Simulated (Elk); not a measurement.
The system is ZnO (zincite).

```
Zn O
1.0
     3.24931    0.00000    0.00000
    -1.62465    2.81398    0.00000
     0.00000    0.00000    5.20571
Zn O
2 2
Cartesian
  1.6247 0.9380 0.0000
  0.0000 1.8760 2.6029
  0.0000 1.8760 4.5759
  1.6247 0.9380 1.9730
```

Base run:

- Program: Elk 11.2.3 (patched build)
- Functional: TB-mBJ
- Potentials or basis: APW+lo
- rgkmax: 8
- k mesh: 9 × 9 × 5
- Occupations: fermi-dirac, width 0.05 eV
- Spin: no spin polarisation

Its results: band gap on the k mesh 2.60 eV, direct.

Question: The run is repeated on the same cell with these changes: functional from TB-mBJ to LDA. What comes out?

Answer: Band gap on the k mesh 0.74 eV, direct.

Caveats: some core charge leaks from the spheres; this is a model potential without an energy functional, so only levels have meaning (some runs).

Wall time of the runs with 4 atoms in the input: LDA band structure, 66 s; TB-mBJ band structure, 4.2 min. They ran on 8 threads of Arm Neoverse V2. Each time covers all that its run computed. The hosts were shared, so the times are rough.
